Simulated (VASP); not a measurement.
CeBPt3:

```xyz
5
Lattice="4.0043 0.0000 0.0000 0.0000 4.0043 0.0000 0.0000 0.0000 5.0755" Properties=species:S:1:pos:R:3 pbc="T T T"
Pt    2.0022    0.0000    2.6438
Pt    0.0000    2.0022    2.6438
Pt    2.0022    2.0022    0.6096
Ce    0.0000    0.0000    0.0000
B     2.0022    2.0022    3.4513
```

Base run:

```yaml
Program: VASP 6.6.1
Functional: SCAN
Potentials_or_basis: VASP PAW PBE potentials, release 64 (Pt, Ce, B)
Cutoff: 520 eV
k_mesh: 5 × 5 × 4
Occupations: fermi-dirac, width 0.05 eV
Spin: collinear spin, ferromagnetic start
Starting_moments: "[0.0, 0.0, 0.0, 1.0, 0.0] μB"
```

Its results: pressure -4.0 GPa; net moment 0.73 μB per cell; site moments Pt -0.01, -0.02; Ce +0.70; B -0.00 μB; largest force 1.656 eV/Å.

Task: The run is repeated on the same cell with these changes: functional from SCAN to r2SCAN. What comes out?

Result: Pressure 1.0 GPa; net moment 0.10 μB per cell; site moments Pt +0.00, -0.01; Ce +0.09; B +0.00 μB; largest force 1.616 eV/Å.

Caveats: the magnetic or orbital state may not be the lowest; the PAW data sets were made with another functional, which shifts forces and pressure a little.

Wall times with 5 atoms in the input: r2SCAN band structure, 22 min; SCAN band structure, 23 min. They ran on one MPI rank of Intel Xeon Platinum 8488C (Sapphire Rapids). Launch command: `mpirun -np 1 vasp_std > vasp.out`. Each time covers all that its run computed. The hosts were shared with other jobs, which can slow a run.
